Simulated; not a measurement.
# Ta3N5: the cell at several levels of theory

Aim: relax the known phase of Ta3N5 (Cmcm) with 16 atoms a cell with PBE, r2SCAN and PBEsol and see how far the functionals disagree on the cell.

Code: an electronic-structure code. PAW datasets, plane waves, zero pressure. Computed at 0 K without zero-point motion; spin polarisation is off.

### 1 The structure to begin with

Space group Cmcm (No. 63), orthorhombic; conventional cell a = 3.886 Å, b = 10.212 Å, c = 10.262 Å, 12.73 Å³ an atom. Ta has 6 N at 2.04–2.14 Å; Ta has 6 N at 1.96–2.24 Å; N has 4 Ta at 2.06–2.22 Å; N has 3 Ta at 1.96–2.04 Å; N has 4 Ta at 2.03–2.24 Å.

The structure in full:

```cif
data_structure
_symmetry_space_group_name_H-M 'Cmcm'
_symmetry_Int_Tables_number 63
_cell_length_a 3.8862
_cell_length_b 10.2118
_cell_length_c 10.2624
_cell_angle_alpha 90.000
_cell_angle_beta 90.000
_cell_angle_gamma 90.000
_cell_volume 407.26
loop_
_atom_site_label
_atom_site_type_symbol
_atom_site_symmetry_multiplicity
_atom_site_Wyckoff_symbol
_atom_site_fract_x
_atom_site_fract_y
_atom_site_fract_z
_atom_site_occupancy
Ta1 Ta 4 c 0.00000 0.19710 0.75000 1
Ta2 Ta 8 f 0.00000 0.13455 0.05906 1
N1 N 4 c 0.50000 0.26322 0.75000 1
N2 N 8 f 0.00000 0.04701 0.61949 1
N3 N 8 f 0.00000 0.30862 0.57378 1
```

### 2 Relaxation with PBE

The input, input.yaml:

```yaml
crystal:
  lattice:
    - [1.9431, -5.1059, 0.0]
    - [1.9431, 5.1059, 0.0]
    - [0.0, 0.0, 10.2624]
  atoms:
    - { symbol: Ta, position: [0.8029, 0.1971, 0.25] }
    - { symbol: Ta, position: [0.1971, 0.8029, 0.75] }
    - { symbol: Ta, position: [0.86545, 0.13455, 0.55906] }
    - { symbol: Ta, position: [0.13455, 0.86545, 0.05906] }
    - { symbol: Ta, position: [0.13455, 0.86545, 0.44094] }
    - { symbol: Ta, position: [0.86545, 0.13455, 0.94094] }
    - { symbol: "N", position: [0.23678, 0.76322, 0.25] }
    - { symbol: "N", position: [0.76322, 0.23678, 0.75] }
    - { symbol: "N", position: [0.95299, 0.04701, 0.11949] }
    - { symbol: "N", position: [0.04701, 0.95299, 0.61949] }
    - { symbol: "N", position: [0.04701, 0.95299, 0.88051] }
    - { symbol: "N", position: [0.95299, 0.04701, 0.38051] }
    - { symbol: "N", position: [0.69138, 0.30862, 0.07378] }
    - { symbol: "N", position: [0.30862, 0.69138, 0.57378] }
    - { symbol: "N", position: [0.30862, 0.69138, 0.92622] }
    - { symbol: "N", position: [0.69138, 0.30862, 0.42622] }
kpoints:
  mp_grid: { grid: [6, 6, 2] }
hamiltonian:
  xc: pbe
scf:
  occupations: { method: fermi_dirac, width: 0.02 }
relax:
  f_tol: 0.005
  cell: {}
```

On the command line:

```console
> dft run input.yaml --threads 8 --pin off --max-ram 20275MiB --backend cpu --events-out ev --progress --plain --runs-dir out
```

The log of the run:

```text
Warning: RAYON_NUM_THREADS=8 ignored (pool sized by the plan → 8); use --threads N
Engine: dft, x86_64-unknown-linux-gnu
Pseudopotentials: kind: paw
Pseudopotential: Ta, paw, valence charge 13, recommended cutoff 420 eV (normal), Ta.paw
Pseudopotential: N, paw, valence charge 5, recommended cutoff 420 eV (normal), N.paw
Functional definition: PBE
  parameter kappa = 0.804
  parameter beta = 0.06672455060314922
  exchange = pbe_x(kappa = kappa, mu = beta*pi^2/3)
  correlation = pbe_c(beta = beta)
Crystal: 16 atoms, lattice volume = 203.632 Å³
Basis set: ecut = 420 eV, 3985 PW (Γ), exchange–correlation on 80×80×144 points (8 copies of the dense FFT grid, shifted against one another)
Bands: 80, of which v1, the nominal top of the filled ones, is band 64 counted from 1 (63 counted from 0)
Symmetry: 8 space group operations
Space group: Cmcm (ITA 63), of the structure as read, at distance tolerance 5.9e-5 Å
k-points: 26 of 72
Non-local potential: Ta, projectors of the file, l = 0: 3, l = 1: 2, l = 2: 2, l = 3: 1
Non-local potential: N, projectors of the file, l = 0: 2, l = 1: 2, l = 2: 1
PAW form: soft (Blöchl's): semilocal exchange-correlation on the pseudo side does not see the compensation charge
PAW one-centre angular grid: Ta, 590 points (default); XC on 64 Gauss nodes
PAW one-centre angular grid: N, 110 points (default); XC on 64 Gauss nodes
Initial density: superposition of atomic densities (neutral atoms: chi_scale 0, normalization atom), corrected by the library's trained network
Initial wavefunctions: pseudopotential atomic-orbital guess
Functional: x = pbe(κ = 0.804, μ = 0.2195149727645171), c = pbe(β = 0.06672455060314922)
SCF iter   1: F=—  HF=-63450.188700 eV  |F-HF|=—  |Δ(HF+E_count)|=         —  Δρ=7.34e-3  dr2=9.50e-2  ethr=1.77e-3  ⟨swp⟩=7.2  Hψ=7881  notcnv=0  defer=70
preconditioner: auto → Resta (q_TF=auto, 2.525 Å⁻¹)  ε∞=7.2  [insulator: Δε(μ)=1.334 eV  Ē_g=9.367 eV  σ=0.020 eV  W_gap=1.00  n_scr=56 (ndim 8)  ℏωp=23.3 eV  f_vac=0.062  D(μ)=0.00/eV (n_scr^D=0)  ε∞_Penn≈7.2]
SCF iter   2: F=—  HF=-63450.171583 eV  |F-HF|=—  |Δ(HF+E_count)|=   1.71e-2  Δρ=3.48e-3  dr2=1.12e-2  ethr=7.42e-5  ⟨swp⟩=2.3  Hψ=3437  notcnv=0  defer=257
SCF iter   3: F=—  HF=-63450.171785 eV  |F-HF|=—  |Δ(HF+E_count)|=   2.02e-4  Δρ=1.62e-3  dr2=3.19e-3  ethr=8.72e-6  ⟨swp⟩=2.1  Hψ=2656  notcnv=0  defer=257
SCF iter   4: F=—  HF=-63450.172071 eV  |F-HF|=—  |Δ(HF+E_count)|=   2.86e-4  Δρ=2.49e-4  dr2=1.11e-4  ethr=2.49e-6  ⟨swp⟩=2.0  Hψ=2838  notcnv=0  defer=257
SCF iter   5: F=—  HF=-63450.172107 eV  |F-HF|=—  |Δ(HF+E_count)|=   3.60e-5  Δρ=1.27e-4  dr2=4.77e-5  ethr=8.71e-8  ⟨swp⟩=2.0  Hψ=2863  notcnv=0  defer=257
SCF iter   6: F=—  HF=-63450.172003 eV  |F-HF|=—  |Δ(HF+E_count)|=   1.04e-4  Δρ=3.96e-5  dr2=3.93e-6  ethr=3.73e-8  ⟨swp⟩=2.0  Hψ=2821  notcnv=0  defer=257
SCF iter   7: F=—  HF=-63450.172005 eV  |F-HF|=—  |Δ(HF+E_count)|=   2.14e-6  Δρ=1.16e-5  dr2=2.82e-7  ethr=3.07e-9  ⟨swp⟩=2.0  Hψ=2861  notcnv=0  defer=257
SCF iter   8: F=-63450.172006 eV  HF=-63450.172006 eV  |F-HF|=2.89e-8  |Δ(HF+E_count)|=   4.20e-7  Δρ=2.55e-6  dr2=2.07e-8  ethr=7.81e-11  ⟨swp⟩=5.0  Hψ=7258  notcnv=0
SCF 1 converged in 8 iterations: F = -63450.172006 eV  dr2 = 2.07e-8
relax step   1: F+E_penalty+E_count = -63450.17200578 eV  Δ(F+E_penalty+E_count) = +0.000e0 eV  max|allowed force component| = 1.469e-1 eV/Å  Δτ_max = 0.0000 Å  P = +5.339 GPa  Ω = 203.632 Å³  (8 SCF iters, dr2 threshold 1.00e-7 eV, accepted)
Crystal: 16 atoms, lattice volume = 208.913 Å³
Basis set: ecut = 420 eV, 4133 PW (Γ), exchange–correlation on 80×80×144 points (8 copies of the dense FFT grid, shifted against one another)
Initial density: handed on by an earlier stage of this run
Initial wavefunctions: those handed on with the density
iter 1 solved again at ethr=4.63e-5 eV; its pass at ethr=3.10e-3 eV (dr2=5.92e-2 eV) is discarded
SCF iter   1: F=—  HF=-63450.240132 eV  |F-HF|=—  |Δ(HF+E_count)|=         —  Δρ=5.44e-3  dr2=6.44e-2  ethr=4.63e-5  ⟨swp⟩=4.5  Hψ=8887  notcnv=0  defer=1
preconditioner: auto → Resta (q_TF=auto, 2.514 Å⁻¹)  ε∞=7.3  [insulator: Δε(μ)=1.228 eV  Ē_g=9.126 eV  σ=0.020 eV  W_gap=1.00  n_scr=68 (ndim 8)  ℏωp=23.0 eV  f_vac=0.069  D(μ)=0.00/eV (n_scr^D=0)  ε∞_Penn≈7.3]
SCF iter   2: F=—  HF=-63450.225571 eV  |F-HF|=—  |Δ(HF+E_count)|=   1.46e-2  Δρ=1.63e-3  dr2=7.96e-3  ethr=4.63e-5  ⟨swp⟩=2.0  Hψ=3535  notcnv=0
SCF iter   3: F=—  HF=-63450.224241 eV  |F-HF|=—  |Δ(HF+E_count)|=   1.33e-3  Δρ=9.05e-4  dr2=2.96e-3  ethr=6.22e-6  ⟨swp⟩=2.3  Hψ=2576  notcnv=0
SCF iter   4: F=—  HF=-63450.223721 eV  |F-HF|=—  |Δ(HF+E_count)|=   5.19e-4  Δρ=2.44e-4  dr2=2.18e-4  ethr=2.31e-6  ⟨swp⟩=2.0  Hψ=3005  notcnv=0
SCF iter   5: F=—  HF=-63450.223730 eV  |F-HF|=—  |Δ(HF+E_count)|=   9.04e-6  Δρ=2.13e-4  dr2=1.12e-4  ethr=1.71e-7  ⟨swp⟩=2.0  Hψ=3110  notcnv=0
SCF iter   6: F=—  HF=-63450.223744 eV  |F-HF|=—  |Δ(HF+E_count)|=   1.36e-5  Δρ=4.93e-5  dr2=7.32e-6  ethr=8.78e-8  ⟨swp⟩=2.0  Hψ=3060  notcnv=0
SCF iter   7: F=-63450.223756 eV  HF=-63450.223755 eV  |F-HF|=1.33e-6  |Δ(HF+E_count)|=   1.07e-5  Δρ=1.54e-5  dr2=8.90e-7  ethr=1.25e-9  ⟨swp⟩=5.0  Hψ=7287  notcnv=0
SCF 2 converged in 7 iterations: F = -63450.223756 eV  dr2 = 8.90e-7
relax step   2: F+E_penalty+E_count = -63450.22375589 eV  Δ(F+E_penalty+E_count) = -5.175e-2 eV  max|allowed force component| = 1.039e-1 eV/Å  Δτ_max = 0.0090 Å  P = -1.360 GPa  Ω = 208.913 Å³  energy of the carried Pulay correction = -1.558e-2 eV  (7 SCF iters, dr2 threshold 1.60e-6 eV, accepted)
Crystal: 16 atoms, lattice volume = 207.813 Å³
Basis set: ecut = 420 eV, 4117 PW (Γ), exchange–correlation on 80×80×144 points (8 copies of the dense FFT grid, shifted against one another)
iter 1 solved again at ethr=1.76e-6 eV; its pass at ethr=3.10e-3 eV (dr2=2.25e-3 eV) is discarded
SCF iter   1: F=—  HF=-63450.233080 eV  |F-HF|=—  |Δ(HF+E_count)|=         —  Δρ=1.03e-3  dr2=2.04e-3  ethr=1.76e-6  ⟨swp⟩=3.3  Hψ=7837  notcnv=0  defer=3
preconditioner: auto → Resta (q_TF=auto, 2.517 Å⁻¹)  ε∞=7.3  [insulator: Δε(μ)=1.296 eV  Ē_g=9.190 eV  σ=0.020 eV  W_gap=1.00  n_scr=68 (ndim 8)  ℏωp=23.0 eV  f_vac=0.063  D(μ)=0.00/eV (n_scr^D=0)  ε∞_Penn≈7.3]
SCF iter   2: F=—  HF=-63450.232631 eV  |F-HF|=—  |Δ(HF+E_count)|=   4.49e-4  Δρ=3.85e-4  dr2=2.97e-4  ethr=1.59e-6  ⟨swp⟩=2.0  Hψ=3150  notcnv=0
SCF iter   3: F=—  HF=-63450.232481 eV  |F-HF|=—  |Δ(HF+E_count)|=   1.50e-4  Δρ=2.04e-4  dr2=1.01e-4  ethr=2.32e-7  ⟨swp⟩=2.3  Hψ=2853  notcnv=0
SCF iter   4: F=—  HF=-63450.232468 eV  |F-HF|=—  |Δ(HF+E_count)|=   1.26e-5  Δρ=4.52e-5  dr2=7.13e-6  ethr=7.88e-8  ⟨swp⟩=2.0  Hψ=2999  notcnv=0
SCF iter   5: F=—  HF=-63450.232472 eV  |F-HF|=—  |Δ(HF+E_count)|=   3.84e-6  Δρ=3.89e-5  dr2=3.88e-6  ethr=1.25e-9  ⟨swp⟩=5.4  Hψ=7317  notcnv=0
SCF iter   6: F=-63450.232473 eV  HF=-63450.232472 eV  |F-HF|=2.46e-7  |Δ(HF+E_count)|=   1.74e-7  Δρ=9.74e-6  dr2=3.00e-7  ethr=1.25e-9  ⟨swp⟩=3.3  Hψ=7840  notcnv=0
SCF 3 converged in 6 iterations: F = -63450.232473 eV  dr2 = 3.00e-7
relax step   3: F+E_penalty+E_count = -63450.23247254 eV  Δ(F+E_penalty+E_count) = -8.717e-3 eV  max|allowed force component| = 7.400e-2 eV/Å  Δτ_max = 0.0039 Å  P = -0.106 GPa  Ω = 207.813 Å³  energy of the carried Pulay correction = -1.237e-2 eV  (6 SCF iters, dr2 threshold 1.60e-6 eV, accepted)
[... 9 lines left out ...]
relax step   4: F+E_penalty+E_count = -63450.23357986 eV  Δ(F+E_penalty+E_count) = -1.107e-3 eV  max|allowed force component| = 2.365e-2 eV/Å  Δτ_max = 0.0054 Å  P = +0.039 GPa  Ω = 207.783 Å³  energy of the carried Pulay correction = -1.228e-2 eV  (5 SCF iters, dr2 threshold 3.42e-7 eV, accepted)
[... 10 lines left out ...]
relax step   5: F+E_penalty+E_count = -63450.23370012 eV  Δ(F+E_penalty+E_count) = -1.203e-4 eV  max|allowed force component| = 2.104e-2 eV/Å  Δτ_max = 0.0047 Å  P = -0.016 GPa  Ω = 207.773 Å³  energy of the carried Pulay correction = -1.226e-2 eV  (6 SCF iters, dr2 threshold 3.50e-8 eV, accepted)
[... 9 lines left out ...]
relax step   6: F+E_penalty+E_count = -63450.23376046 eV  Δ(F+E_penalty+E_count) = -6.034e-5 eV  max|allowed force component| = 6.396e-3 eV/Å  Δτ_max = 0.0014 Å  P = +0.003 GPa  Ω = 207.776 Å³  energy of the carried Pulay correction = -1.226e-2 eV  (6 SCF iters, dr2 threshold 2.77e-8 eV, accepted)
[... 9 lines left out ...]
relax step   7: F+E_penalty+E_count = -63450.23375537 eV  Δ(F+E_penalty+E_count) = +5.085e-6 eV  max|allowed force component| = 7.732e-4 eV/Å  Δτ_max = 0.0002 Å  P = -0.001 GPa  Ω = 207.779 Å³  energy of the carried Pulay correction = -1.227e-2 eV  (5 SCF iters, dr2 threshold 2.56e-9 eV, accepted)
[... 9 lines left out ...]
relax step   8: F+E_penalty+E_count = -63450.24760161 eV  Δ(F+E_penalty+E_count) = -1.385e-2 eV  max|allowed force component| = 4.629e-4 eV/Å  Δτ_max = 0.0000 Å  P = +0.099 GPa  Ω = 207.779 Å³  stress off target by 1.10e-1 GPa  SCF on the basis re-selected at this cell (its energy is not comparable with the rows above)  (6 SCF iters)
[... 10 lines left out ...]
relax step   9: F+E_penalty+E_count = -63450.24738305 eV  Δ(F+E_penalty+E_count) = +2.186e-4 eV  max|allowed force component| = 7.852e-4 eV/Å  Δτ_max = 0.0003 Å  P = +0.001 GPa  Ω = 207.864 Å³  energy of the carried Pulay correction = -2.475e-4 eV  (5 SCF iters, dr2 threshold 3.04e-8 eV, accepted)
iter 1 solved again at ethr=4.10e-8 eV; its pass at ethr=3.10e-3 eV (dr2=5.25e-5 eV) is discarded
SCF iter   1: F=—  HF=-63450.247664 eV  |F-HF|=—  |Δ(HF+E_count)|=         —  Δρ=3.92e-5  dr2=9.21e-8  ethr=4.10e-8  ⟨swp⟩=4.5  Hψ=15435  notcnv=0
preconditioner: auto → Resta (q_TF=auto, 2.516 Å⁻¹)  ε∞=7.3  [insulator: Δε(μ)=1.287 eV  Ē_g=9.190 eV  σ=0.020 eV  W_gap=1.00  n_scr=68 (ndim 8)  ℏωp=23.0 eV  f_vac=0.064  D(μ)=0.00/eV (n_scr^D=0)  ε∞_Penn≈7.3]
SCF iter   2: F=—  HF=-63450.247597 eV  |F-HF|=—  |Δ(HF+E_count)|=   6.67e-5  Δρ=1.98e-5  dr2=2.18e-8  ethr=7.20e-11  ⟨swp⟩=3.0  Hψ=4206  notcnv=0
SCF iter   3: F=—  HF=-63450.247612 eV  |F-HF|=—  |Δ(HF+E_count)|=   1.50e-5  Δρ=3.96e-6  dr2=4.81e-9  ethr=1.70e-11  ⟨swp⟩=2.0  Hψ=2845  notcnv=0
SCF iter   4: F=—  HF=-63450.247613 eV  |F-HF|=—  |Δ(HF+E_count)|=   5.60e-7  Δρ=4.89e-7  dr2=7.06e-10  ethr=3.76e-12  ⟨swp⟩=2.0  Hψ=3006  notcnv=0
SCF iter   5: F=—  HF=-63450.247613 eV  |F-HF|=—  |Δ(HF+E_count)|=   4.77e-9  Δρ=2.19e-7  dr2=1.60e-10  ethr=1.00e-12  ⟨swp⟩=5.0  Hψ=6945  notcnv=0
SCF iter   6: F=-63450.247613 eV  HF=-63450.247613 eV  |F-HF|=7.28e-12  |Δ(HF+E_count)|=  3.57e-10  Δρ=1.34e-7  dr2=2.18e-11  ethr=1.00e-12  ⟨swp⟩=4.8  Hψ=6504  notcnv=0
SCF 10 converged in 6 iterations: F = -63450.247613 eV  dr2 = 2.18e-11
relax step  10: F+E_penalty+E_count = -63450.24761258 eV  Δ(F+E_penalty+E_count) = -2.295e-4 eV  max|allowed force component| = 7.170e-4 eV/Å  Δτ_max = 0.0000 Å  P = +0.002 GPa  Ω = 207.864 Å³  stress off target by 9.67e-3 GPa  SCF on the basis re-selected at this cell (its energy is not comparable with the rows above)  (6 SCF iters)
basis re-selected at this cell: Δ(F+E_penalty+E_count) = -2.295e-4 eV, ΔP = +0.001 GPa vs the last step (what re-selecting the basis moved, of the pressure what is left beyond the Pulay correction that the steps carried, after the strain that the cell walked since its last selection, with what the two solves' SCF thresholds leave and, on support functions, any second-order correction that the steps lacked; it is no measure of the basis error at this ecutwfc). This SCF's stress stands 9.67e-3 GPa from its target on what of the cell is left free (relax.cell.stress_tol is 5.00e-2 GPa) and its largest allowed force component is 7.17e-4 eV/Å (relax.f_tol is 5.00e-3 eV/Å): within both
SCF converged after 6 iterations
Free energy (F): -63450.247613 eV
Harris-Foulkes:  -63450.247613 eV  (|F-HF|=7.28e-12)
Internal energy: -63450.247613 eV  (E = F + TS)
E sigma→0 (E₀):  -63450.247613 eV
Fermi energy:    12.265106 eV
--- Per-component energies (eV) ---
  E_band       = -1030.947583
  E_kinetic    = 3487.358751
  E_local      = -7535.686113  (includes V_loc(G=0)·N_el)
  E_nonlocal   = 541.747209
  E_hartree    = 2663.620090
  E_xc         = -1908.631518
  E_vxc        = -1983.518201  (∫ρ·V_xc dr)
  E_paw        = -51651.499107  (= ΣΔE_a)
  E_vpaw       = -868.091350  (= ΣTr[D̂ρ^β])
  E_aug_tail   = 0.001840  (compensation charges beyond the density's cutoff)
  E_ewald      = -9047.158766
  E_smearing   = -0.000000  (= −TS)
  E_closure    = -0.000000  (closes the sum)
  Σ components = -63450.247613   (vs F -63450.247613, Δ=0.00e0)
--- Forces (eV/Å), atoms counted from 1 ---
  atom   1  Ta    -0.00000000     0.00019273    -0.00000000
  atom   2  Ta     0.00000000    -0.00019273     0.00000000
  atom   3  Ta     0.00000000     0.00071698    -0.00041225
  atom   4  Ta    -0.00000000    -0.00071698    -0.00041225
  atom   5  Ta    -0.00000000    -0.00071698     0.00041225
  atom   6  Ta     0.00000000     0.00071698     0.00041225
  atom   7  N     -0.00000000     0.00025411    -0.00000000
  atom   8  N      0.00000000    -0.00025411     0.00000000
  atom   9  N     -0.00000000    -0.00003718     0.00006170
  atom  10  N      0.00000000     0.00003718     0.00006170
  atom  11  N      0.00000000     0.00003718    -0.00006170
  atom  12  N     -0.00000000    -0.00003718    -0.00006170
  atom  13  N     -0.00000000    -0.00012753     0.00017401
  atom  14  N      0.00000000     0.00012753     0.00017401
  atom  15  N      0.00000000     0.00012753    -0.00017401
  atom  16  N     -0.00000000    -0.00012753    -0.00017401
  max |Σ_I F_I| component: 4.34e-17 eV/Å
--- Stress (GPa, compression-positive) ---
        0.001869      -0.000000      -0.000000
       -0.000000      -0.004549       0.000000
       -0.000000       0.000000       0.009672
  P = ⅓ Tr σ = 0.0023 GPa (0.023 kbar)
--- Relaxed structure (8 steps of the walk, 8 accepted, 2 SCFs on fresh bases) ---
  F+E_penalty+E_count = -63450.24761258 eV   max|allowed force component| = 7.170e-4 eV/Å   (the final SCF, on the basis selected at the relaxed cell)
  cell:  # Å, volume = 207.8639 Å³
    - [1.9506736064575796, -5.152537501951866, 7.839673765621635e-34]
    - [1.9506736064575796, 5.152537501951866, -7.2035126173591675e-34]
    - [-4.445650141016881e-39, -1.511772615373413e-33, 10.340544134959055]
  atoms:
    - { symbol: Ta, position: [0.8022747075904011, 0.19772529240959885, 0.24999999999999997] }
    - { symbol: Ta, position: [0.19772529240959885, 0.8022747075904011, 0.75] }
    - { symbol: Ta, position: [0.8666234382225138, 0.1333765617774862, 0.5595117770895252] }
    - { symbol: Ta, position: [0.1333765617774862, 0.8666234382225138, 0.05951177708952517] }
    - { symbol: Ta, position: [0.1333765617774862, 0.8666234382225138, 0.44048822291047485] }
    - { symbol: Ta, position: [0.8666234382225138, 0.1333765617774862, 0.9404882229104748] }
    - { symbol: N, position: [0.2367475267946575, 0.7632524732053425, 0.24999999999999997] }
    - { symbol: N, position: [0.7632524732053425, 0.2367475267946575, 0.75] }
    - { symbol: N, position: [0.9530649175058512, 0.04693508249414885, 0.1192404886046787] }
    - { symbol: N, position: [0.04693508249414885, 0.9530649175058512, 0.6192404886046786] }
    - { symbol: N, position: [0.04693508249414885, 0.9530649175058512, 0.8807595113953213] }
    - { symbol: N, position: [0.9530649175058512, 0.04693508249414885, 0.38075951139532127] }
    - { symbol: N, position: [0.6914246062843796, 0.30857539371562037, 0.07393091161433879] }
    - { symbol: N, position: [0.30857539371562037, 0.6914246062843796, 0.5739309116143387] }
    - { symbol: N, position: [0.30857539371562037, 0.6914246062843796, 0.9260690883856612] }
    - { symbol: N, position: [0.6914246062843796, 0.30857539371562037, 0.42606908838566127] }
```

Wall time 25 s (8 threads of AMD EPYC 7R43 (Zen 3), shared host); peak memory 1.3 GiB.

The path of the relaxation:

| step | energy change (meV/atom) | largest force (eV/Å) | pressure (GPa) | volume (Å³/atom) |
| --- | --- | --- | --- | --- |
| 1 | 0.0 | 0.1469 | 5.34 | 12.727 |
| 2 | -3.2 | 0.1039 | -1.36 | 13.057 |
| 3 | -3.8 | 0.0740 | -0.11 | 12.988 |
| 4 | -3.8 | 0.0236 | 0.04 | 12.986 |
| 5 | -3.9 | 0.0210 | -0.02 | 12.986 |
| 6 | -3.9 | 0.0064 | 0.00 | 12.986 |
| 7 | -3.9 | 0.0008 | 0.00 | 12.986 |
| 8 | -4.7 | 0.0005 | 0.10 | 12.986 |
| 9 | -4.7 | 0.0008 | 0.00 | 12.992 |
| 10 | -4.7 | 0.0007 | 0.00 | 12.992 |

Step 8 solves the same cell on a plane-wave basis chosen anew, so the energy can jump there without a move.

The table lists every geometry solved, with passes on a fresh basis, whose energies don't compare exactly with the rows above.

```
                       before   after   change
                a (Å)   3.886   3.901  +0.39 %
                b (Å)  10.212  10.305  +0.91 %
                c (Å)  10.262  10.341  +0.76 %
     volume (Å³/atom)  12.727  12.991  +2.08 %
shortest distance (Å)   1.955   1.958  +0.16 %
          space group    Cmcm    Cmcm     same
```

[end of part 1 of 3]
